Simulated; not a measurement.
SrAlGeH (P3m1) from a database structure, relaxed with r2SCAN, was run in a PAW code under altered settings. All numbers are computed, without spin polarisation but where a row says otherwise.

```
Sr Al Ge H
1.0
     4.24130    0.00000    0.00000
    -2.12065    3.67307    0.00000
     0.00000    0.00000    4.98299
Sr Al Ge H
1 1 1 1
Direct
  0.33333 0.66667 0.00022
  0.00000 0.00000 0.45797
  0.66667 0.33333 0.55988
  0.00000 0.00000 0.11113
```

The base run's other keys:
```yaml
kpoints:
  mp_grid: { grid: [6, 6, 2] }
hamiltonian:
  xc: hse06
scf:
  occupations: { method: fixed }
  n_extra_bands: 5
```

It takes 16 iterations with 1499 plane waves at 420 eV and 14 k points, and leaves a mean stress of +0.10 GPa. The gap over this mesh is 1.230 eV. It ran on 4 threads of Arm Neoverse N1, with other jobs on the host.

Outcomes, with energy and stress as changes against the base:
```
                                               setting    outcome  ΔF (meV/atom)  Δ mean stress (GPa)  gap on the mesh (eV)  iterations  wall time
           PBE hybrid, exx coeff 0.4, omega 0.2078 1/Å  converged              –                 -0.4                 1.552          20       34 s
             PBE hybrid, exx coeff 0.15, omega 0.5 1/Å  converged              –                 +0.5                 0.862          13       29 s
           PBE hybrid, exx coeff 1.0, omega 0.2078 1/Å  converged              –                 -1.9                 3.008          26       44 s
                             scf.exx.max_outer_iter: 2  converged            0.0                  0.0                 1.230          18       30 s
hamiltonian.pseudopotentials: nc (cutoff then 1061 eV)    cut off              –                    –                     –          20    2.7 min
```
A dash marks a value that wasn't obtained or can't be compared. «Cut off» means the job's short time limit, which needn't be the setting's fault. Stress is positive in compression. The base took 29 s. The base's mesh is coarse for a hybrid, so its own values aren't converged.

- PBE hybrid, exx coeff 0.4, omega 0.2078 1/Å. That is 40 % exact exchange, screened with ω = 0.2078 1/Å, against HSE06's 25 % screened at 0.208 1/Å. The mean stress moves by -0.4 GPa and the gap on the mesh by +0.322 eV (to 1.552). Totals of different functionals aren't comparable. The program warns that on this mesh the truncation of the exchange isn't bounded, so part of the change can be an error of the mesh.
- PBE hybrid, exx coeff 0.15, omega 0.5 1/Å. That is 15 % exact exchange, screened with ω = 0.5 1/Å, against HSE06's 25 % screened at 0.208 1/Å. The mean stress moves by +0.5 GPa and the gap on the mesh by -0.368 eV (to 0.862). Totals of different functionals aren't comparable.
- PBE hybrid, exx coeff 1.0, omega 0.2078 1/Å. That is 100 % exact exchange, screened with ω = 0.2078 1/Å, against HSE06's 25 % screened at 0.208 1/Å. The mean stress moves by -1.9 GPa and the gap on the mesh by +1.778 eV (to 3.008). Totals of different functionals aren't comparable. The program warns that on this mesh the truncation of the exchange isn't bounded, so part of the change can be an error of the mesh.
- hamiltonian.pseudopotentials: nc. The run had no result when its short time limit came, after 20 iterations (the base needs 16).

Within 1 meV an atom, 0.1 GPa and 0.005 eV of the base stay: scf.exx.max_outer_iter: 2.

The runs are scalar-relativistic, without spin-orbit coupling.

The stress of a hybrid is loosely converged in these runs.

The meshes of the hybrids are coarse, so their gaps aren't converged to the digits shown.
